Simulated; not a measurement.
**SrCo₂P₂ (ThCr2Si2-type start) from one functional to the next**

**Measured values to compare with.**

From “Near-room-temperature ferromagnetic ordering in the pressure-induced collapsed-tetragonal phase in SrCo2P2”, 2024, arxiv:2411.05981, for a bulk crystal of SrCo2P2 at 300 K: lattice constant a 3.7943 ± 0.0002 Å; lattice constant c 11.6119 ± 0.001 Å.

The comparison with the calculation stands at the end.

The compound was started in one structure type and brought to zero pressure at each level (plane-wave PAW code unnamed, Gaussian smearing of 0.05 eV, scalar-relativistic unless SOC, spin–orbit coupling, is named).

The cell at PBE (neighbours within 15 % of each site's shortest distance, so a longer bond may be listed from one end only): The structure is tetragonal, space group I4/mmm (No. 139). The conventional cell has a = 3.787 Å, b = 3.787 Å, c = 11.589 Å, α = 90.00°, β = 90.00°, γ = 90.00°. Sr (site symmetry 4/mmm) is surrounded by 8 P at 3.20 Å and 8 Co at 3.46 Å. Co (site symmetry -4m2) has 4 P at 2.21 Å as nearest neighbours. P (site symmetry 4mm) is surrounded by 4 Co at 2.21 Å.

```csv
level,cutoff (eV),k-mesh,final group,a (Å),c (Å),V (Å³/atom),gap (eV),B0 (GPa),E_f (eV/atom),largest moment (μB),moments
PBE,420,10×10×10,I4/mmm,3.787,11.589,16.62,metal,82,-0.85,0.39,parallel
r²SCAN,500,10×10×10,I4/mmm,3.786,11.475,16.45,metal,90,-0.86,0.55,parallel
```

Volumes against PBE: r²SCAN −1.0 %. The functionals agree on the formation energy within the error of about 0.01 to 0.02 eV/atom.

Measured a = 3.7943 Å (300 K; “Near-room-temperature ferromagnetic ordering in the pressure-induced collapsed-tetragonal phase in SrCo2P2”, 2024, arxiv:2411.05981); the levels miss it by −0.2 % (PBE), −0.2 % (r²SCAN). Measured c = 11.6119 Å (300 K; “Near-room-temperature ferromagnetic ordering in the pressure-induced collapsed-tetragonal phase in SrCo2P2”, 2024, arxiv:2411.05981); the levels miss it by −0.2 % (PBE), −1.2 % (r²SCAN). PBE comes closest. The calculated cells are static, while the measured one holds zero-point and thermal expansion, usually some tenths of a per cent in a lattice constant.

The magnetic order is the one that the runs kept or chose among a few; it needn't be the lowest. All functionals run on datasets generated with PBE. E_f is the formation energy from the elements run alike, at 0 K, without zero-point energy or dispersion between the molecules, chains or layers of the solid elements; it is good to about 0.01 eV/atom as a calculation.

All runs used the PAW datasets of the set soft_2.

Time and hardware: 14 of the runs behind this (inputs of 5 atoms) needed 12 s to 3.1 min of wall time each (median 18 s), on 4 threads of AMD EPYC 9R45 (Zen 5) or Arm Neoverse V1. Of these: PBE fixed-volume relaxation (7 runs), 12 to 15 s each; r2SCAN fixed-volume relaxation (5 runs), 2.5 to 3.1 min each. Launch command: `dft run input.yaml --threads 4 --pin off --max-ram 7168MiB --backend cpu --events-out ev --progress --plain --runs-dir out`. This isn't a like-for-like benchmark. The hosts were shared, and the program was a development build.
